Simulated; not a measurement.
# TiPd: equation of state with r2SCAN

TiPd:

```
CELL_PARAMETERS angstrom
2.81471 0.00000 0.00000
0.00000 2.81471 0.00000
0.00000 0.00000 3.86576
ATOMIC_POSITIONS crystal
Pd 0.50000 0.50000 0.50000
Ti 0.00000 0.00000 0.00000
```

The cell comes from a database or a generator and needn't be the stable form of this composition.

```
Program             : unnamed code
Task                : equation of state
Functional          : r2SCAN
Potentials or basis : all-electron LAPW, scalar-relativistic
Basis error allowed : 0.001 eV/atom
k mesh              : 9 × 9 × 7
Occupations         : fermi-dirac, width 0.05 eV
Spin                : no spin polarisation
```

```yaml
Equilibrium_volume: 15.30 Å³/atom
Bulk_modulus_at_fixed_shape_and_positions: 170 GPa
Pressure_derivative_of_the_bulk_modulus: 4.5
```

Energy against volume, from the lowest point:
| volume (Å³/atom) | energy (meV/atom) |
| --- | --- |
| 14.395 | 31.43 |
| 14.701 | 13.18 |
| 15.007 | 2.97 |
| 15.313 | 0.00 |
| 15.620 | 3.50 |
| 15.926 | 12.78 |
| 16.232 | 27.22 |

All runs of the series together: 4.1 min on 1 thread of AMD EPYC 7R43 64-Core Processor (Zen 3) (shared host).

Caveat: the cell was scaled at fixed shape and fractional positions, which overstates the stiffness of a crystal with free parameters, most of all of layers and chains.
